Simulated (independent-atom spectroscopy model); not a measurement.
# Data sheet for Ni₃S₂ from an independent-atom model

Density 5.909 g/cm³ (from a cell in the Crystallography Open Database); formula mass 240 g/mol; mass fractions Ni 73.3 %, S 26.7 %.

**Microprobe k-ratios.** k-ratios are calculated against notional pure-element standards by Monte Carlo with 8000 tracks; absorption is included, secondary fluorescence is not, and H to Be give no line.

Beam 15 keV at normal incidence, take-off angle 40°.

| line | mass share (%) | k-ratio | k / mass fraction | escaping fraction | mean depth (nm) |
| --- | --- | --- | --- | --- | --- |
| Ni Kα | 73.3 | 0.711 | 0.97 | 0.99 | 190 |
| S Kα | 26.7 | 0.234 | 0.88 | 0.77 | 270 |

**Electron backscattering and penetration.** Monte Carlo simulation with 6000 electron tracks, free-atom Dirac elastic cross sections and the Joy-Luo stopping power; no straggling, secondaries or channelling.

Beam tilt 70° from the normal.

```csv
beam (keV),backscatter coefficient,mean exit energy / beam energy,depth holding 99 % of tracks (nm),median deposition depth (nm),radius holding 90 % of exits (nm)
5,0.56,0.78,130,30,84
15,0.58,0.81,790,200,500
30,0.57,0.82,2600,670,1600
```

Timing: of two timed runs behind this (inputs of 5 atoms), the shorter needed 0.66 s of wall time and the longer 0.99 s, on one thread of Intel Xeon at 2.6 GHz (Ice Lake). The hosts were shared with other jobs, which can slow a run.
